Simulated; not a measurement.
Crystal: CuO.

```
Cu O
1.0
     1.99097   -2.15355    0.00000
     1.99097    2.15355    0.00000
     0.00000    0.00000    5.15593
Cu O
2 2
Direct
  0.50000 0.00000 0.00000
  0.00000 0.50000 0.50000
  0.50000 0.50000 0.25000
  0.50000 0.50000 0.75000
```

Measurements of this composition are mostly on another form, of space group No. 15.

- Program: an electronic-structure code
- Task: relaxation of cell and atoms
- Functional: PBE
- Potentials or basis: all-electron LAPW, scalar-relativistic
- Basis error allowed: 0.002 eV/atom
- k mesh: 7 × 7 × 4
- Occupations: fermi-dirac, width 0.05 eV
- Spin: no spin polarisation

At the start: volume 11.05 Å³/atom.

**Question.** Where does the relaxation end?

**Answer.** Over 6 steps the energy falls by 2.2 meV/atom and the volume is 11.19 Å³/atom (+1.3 %); space group P4_2/mmc (No. 131, to 0.05 Å).

The path:
```tsv
step	energy change (eV)	largest force (eV/Å)	volume (Å³)
1	0.0000	0.0000	44.21
2	-0.0034	0.0000	44.48
3	-0.0078	0.0000	44.90
4	-0.0085	0.0000	44.77
5	-0.0086	0.0000	44.78
6	-0.0089	0.0000	44.78
```

Final structure:
```
Cu O
1.0
     2.07925   -2.08879    0.00000
     2.07925    2.08879    0.00000
     0.00000    0.00000    5.15510
Cu O
2 2
Cartesian
  1.0396 -1.0444 0.0000
  1.0396 1.0444 2.5775
  2.0793 0.0000 1.2888
  2.0793 0.0000 3.8663
```

Caveat: the k mesh is thin for a metal, which can move the energy by tens of meV per atom; the run has no spin polarisation.

The PBE cell relaxation behind this (4 atoms in its input) took 66 s of wall time on 2 threads of Arm Neoverse V1, with a peak memory of 0.52 GiB. Command: `dft run input.yaml --threads 2 --pin off --max-ram 6144MiB --backend cpu --events-out ev --progress --plain --runs-dir out`. The host was shared, so the time is rough. The program was a development build.
